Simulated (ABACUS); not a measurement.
## LaAs under changes of volume

One of the cells (29.090 Å³/atom); the others are scaled copies at fixed shape and fractional positions:

```
La As
1.0
     0.00000    3.07550    3.07550
     3.07550    0.00000    3.07550
     3.07550    3.07550    0.00000
La As
1 1
Direct
  0.50000 0.50000 0.50000
  0.00000 0.00000 0.00000
```

```yaml
Program: ABACUS 3.10.1
Functional: PBE
Potentials_or_basis: PseudoDojo NC SR 0.4.1 PBE standard
Cutoff: 1510 eV
Density_cutoff: 6041 eV
Basis: plane waves
k_mesh: 8 × 8 × 8
Occupations: fermi-dirac, width 0.05 eV
Spin: no spin polarisation
```

| volume (Å³/atom) | energy over the lowest point (meV/atom) | pressure (GPa) |
| --- | --- | --- |
| 27.345 | 43.58 | 6.3 |
| 27.927 | 23.89 | 4.5 |
| 28.508 | ? | ? |
| 29.090 | 2.64 | 1.4 |
| 29.672 | 0.00 | 0.0 |
| 30.254 | 2.04 | -1.2 |
| 30.836 | 8.31 | -2.3 |

Question: What does the run at 28.508 Å³/atom give?

Answer: Energy over the lowest point 10.43 meV/atom; pressure 2.9 GPa.

Worked out: A Birch-Murnaghan fit of order 3 (a polynomial in V^(-2/3)) to the other rows has its minimum at 29.70 Å³/atom with B0 = V·E''(V) = 65 GPa and B' = 3.9. It gives 10.45 meV/atom at 28.508 Å³/atom, against the run's 10.43, and -dE/dV = 2.9 GPa, against 2.9.

Energies are extrapolated to zero smearing.

Time and hardware: 7 timed runs behind this (PBE equation of state; inputs of 2 atoms) took 15 to 23 s of wall time each (median 22 s), on 4 MPI ranks of Intel Xeon 6975P-C (Granite Rapids). Launch command: `OMP_NUM_THREADS=1 mpirun -np 4 abacus > log`. The hosts were shared with other jobs.
